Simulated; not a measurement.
Rough cost of magnetic runs on GdFeC2 (Amm2), 2 threads of Arm Neoverse V2, on a shared host.

```xyz
4
Lattice="3.6957 0.0000 0.0000 0.0000 2.2762 2.9927 0.0000 -2.2762 2.9927" Properties=species:S:1:pos:R:3 pbc="T T T"
Gd    0.0000    0.0000    5.9477
Fe    1.8478    0.0000    2.3384
C     1.8478   -0.7015    4.1916
C     1.8478    0.7015    4.1916
```

| run | functional, mesh | k points solved | bands | iterations | wall time (s) | peak memory (GiB) |
| --- | --- | --- | --- | --- | --- | --- |
| PAW: start Gd1↑ Fe2↓ | PBEsol, 9×9×9 | 125 | 32 | 15 | 40 | 0.66 |
| LAPW: parallel moments | PBEsol, 9×9×9 | 125 | 45 | 21 | 510 | 2 |
| PAW: no spin polarisation | PBEsol, 9×9×9 | 125 | 28 | 18 | 12 | 0.48 |
| LAPW: start Gd1↑ Fe2↓ | PBEsol, 9×9×9 | 125 | 45 | 15 | 400 | 1.7 |
| PAW: parallel moments | PBEsol, 9×9×9 | 125 | 32 | 21 | 49 | 0.75 |

(1) Roughly how much dearer is an iteration by LAPW than by PAW among the runs with the first row's mesh and spin treatment (collinear)?

Runs with the default search for lower states can spend part of their time in further cycles.

Answers

(1) About 10 times (medians of wall time over iterations; times from a shared host are rough).
